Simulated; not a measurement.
**LiYb2Cl5: do the settings matter for the field gradients?**

This input was run with an electronic-structure code:

```yaml
crystal:
  lattice:
    - [7.58112, -3.243197, 0.0]
    - [7.58112, 3.243197, 0.0]
    - [-0.671326, 0.0, 7.042472]
  atoms:
    - { symbol: Li, position: [0.5, 0.0, 0.0] }
    - { symbol: Li, position: [0.0, 0.5, 0.5] }
    - { symbol: Yb, position: [0.669145, 0.124786, 0.430774] }
    - { symbol: Yb, position: [0.124786, 0.669145, 0.930774] }
    - { symbol: Yb, position: [0.330855, 0.875214, 0.569226] }
    - { symbol: Yb, position: [0.875214, 0.330855, 0.069226] }
    - { symbol: Cl, position: [0.291827, 0.526977, 0.576532] }
    - { symbol: Cl, position: [0.935674, 0.064326, 0.75] }
    - { symbol: Cl, position: [0.064326, 0.935674, 0.25] }
    - { symbol: Cl, position: [0.708088, 0.854427, 0.682324] }
    - { symbol: Cl, position: [0.291912, 0.145573, 0.317676] }
    - { symbol: Cl, position: [0.854427, 0.708088, 0.182324] }
    - { symbol: Cl, position: [0.145573, 0.291912, 0.817676] }
    - { symbol: Cl, position: [0.708173, 0.473023, 0.423468] }
    - { symbol: Cl, position: [0.526977, 0.291827, 0.076532] }
    - { symbol: Cl, position: [0.473023, 0.708173, 0.923468] }
kpoints:
  mp_grid: { grid: [1, 1, 1] }
scf:
  occupations: { method: fermi_dirac, width: 0.02 }
  max_iter: 50
hamiltonian:
  xc: pbe
  pseudopotentials: { kind: paw, frozen_core: stored }
output:
  forces: true
  stress: true
  populations: true
  efg: { quadrupole_moments_barn: { Li: -0.0401, Yb: 2.8, Cl: -0.08112 } }
```

```sh
dft run input.yaml --threads 1 --pin off --max-ram 3072MiB --backend cpu --events-out ev --progress --plain --runs-dir out
```

It converged. Of its output the block on the nuclei alone is shown, without the SCF iterations, energies, forces and stress (one atom of each set):

```
--- PAW observables at the nuclei: V_zz in 10²¹ V/m², potentials from the cell's mean, atoms counted from 1 ---
  atom   1  Li V_zz =    +0.060088   η = 0.5415   by run symmetry: allowed   C_q = -0.0583 MHz
            electrostatic potential = -169.206965 V   contact ρ = none
  atom   3  Yb V_zz =    +8.535849   η = 0.8774   by run symmetry: allowed   C_q = +577.9086 MHz
            electrostatic potential = -13557.748213 V   contact ρ = none
  atom   7  Cl V_zz =    -3.199300   η = 0.3669   by run symmetry: allowed   C_q = +6.2753 MHz
            electrostatic potential = -1777.059158 V   contact ρ = none
  atom   8  Cl V_zz =    +2.022129   η = 0.5983   by run symmetry: allowed   C_q = -3.9664 MHz
            electrostatic potential = -1776.853453 V   contact ρ = none
  atom  10  Cl V_zz =    -3.014011   η = 0.4772   by run symmetry: allowed   C_q = +5.9119 MHz
            electrostatic potential = -1776.957855 V   contact ρ = none
```

(1) Can these gradients be trusted, and how do they compare with a run on standard settings?

## Answers

(1) No. Against the standard input the change is `kpoints.mp_grid.grid`: [5, 5, 4] → [1, 1, 1]; `scf.max_iter`: not typed → 50. A site carries the number of its first atom; V_zz in 10²¹ V/m².

```
site  atom  V_zz standard  η standard  V_zz here  η here
  Li     1         -0.051        0.77      0.060    0.54
  Yb     3          -8.06        0.95       8.54    0.88
 Cl7     7          -3.06        0.83      -3.20    0.37
 Cl8     8           2.97        0.61       2.02    0.60
Cl10    10          -2.91        0.26      -3.01    0.48
```

The largest change of V_zz along a kept axis is on Cl8, from 2.97 to 2.02. The whole tensor moves most on Yb, by 1.56 along its most changed direction. In per cent, |V_zz| changes by -32 to +5 on Cl (all sites that start above 0.5, bar those whose gradient vanishes or changes sign or whose main axis turns by over 40°). Where |V_zz| stays above 0.1 and the axes keep their order, η moves most on Cl7, from 0.83 to 0.37. On Yb, Li the largest principal value lies along another axis in the second run, so the two V_zz can't be compared directly. SCF iterations: 9 and 9. The changed input holds the Γ point alone as its k-mesh, so its numbers aren't properties of the crystal.

On the reference run: Without spin–orbit coupling the gradients at and beside Yb can be off by some per cent, at some sites by more.

Timing: of two timed runs behind this (inputs of 16 atoms), the shorter took 1.7 s of wall time and the longer 32 s, on one thread of AMD EPYC 9R45 (Zen 5). The hosts were shared with other jobs. The program was a development build.
